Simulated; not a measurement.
MgAl2C2:

```
CELL_PARAMETERS angstrom
3.37700 0.00000 0.00000
-1.68850 2.92457 0.00000
0.00000 0.00000 5.81700
ATOMIC_POSITIONS crystal
Al 0.66667 0.33333 0.62270
Al 0.33333 0.66667 0.37730
Mg 0.00000 0.00000 0.00000
C 0.66667 0.33333 0.26540
C 0.33333 0.66667 0.73460
```

```yaml
Program: an electronic-structure code
Task: relaxation of cell and atoms
Functional: PBEsol
Dispersion: D3(BJ)
Potentials_or_basis: built-in PAW
Cutoff: "420 eV (not typed: the program's choice for these potentials)"
k_mesh: 7 × 7 × 4
Occupations: fermi-dirac, width 0.05 eV
Spin: no spin polarisation
```

At the start: volume 11.49 Å³/atom.

Q: How do energy, volume and symmetry change on relaxing?

A: It ends after 9 steps and the volume is 11.08 Å³/atom (-3.6 %); space group P-3m1 (No. 164, to 0.05 Å).

Step by step:
```csv
step,energy change (eV),largest force (eV/Å),volume (Å³)
1,0.0000,3.0490,57.45
2,-0.3929,1.1905,55.52
3,-0.5061,0.2778,54.56
4,-0.5208,0.0558,55.27
5,-0.5212,0.0110,55.42
6,-0.5212,0.0026,55.40
7,-0.5190,0.0031,55.40
8,-0.5190,0.0023,55.38
9,-0.5190,0.0023,55.38
```

Final structure:
```cif
data_structure
_symmetry_space_group_name_H-M 'P 1'
_symmetry_Int_Tables_number 1
_cell_length_a 3.3506
_cell_length_b 3.3506
_cell_length_c 5.6960
_cell_angle_alpha 90.000
_cell_angle_beta 90.000
_cell_angle_gamma 120.000
_cell_volume 55.38
loop_
_atom_site_label
_atom_site_type_symbol
_atom_site_fract_x
_atom_site_fract_y
_atom_site_fract_z
_atom_site_occupancy
Al1 Al 0.66667 0.33333 0.65057 1
Al2 Al 0.33333 0.66667 0.34943 1
Mg1 Mg 0.00000 0.00000 0.00000 1
C1 C 0.66667 0.33333 0.26731 1
C2 C 0.33333 0.66667 0.73269 1
```

Caveat: the plane-wave basis is chosen anew once the cell has moved, so the energies of steps on either side of that aren't comparable; the PAW data sets come from PBE, with cores solved anew for the run's functional, which leaves a small shift of forces and pressure.

Time and hardware: the PBEsol+D3(BJ) cell relaxation behind this (5 atoms in its input) took 14 s (wall time) on 2 threads of Arm Neoverse N1, with a peak memory of 0.33 GiB. Launch command: `dft run input.yaml --threads 2 --pin off --max-ram 5632MiB --backend cpu --events-out ev --progress --plain --runs-dir out`. The host was shared, so the time is rough. The program was a development build.
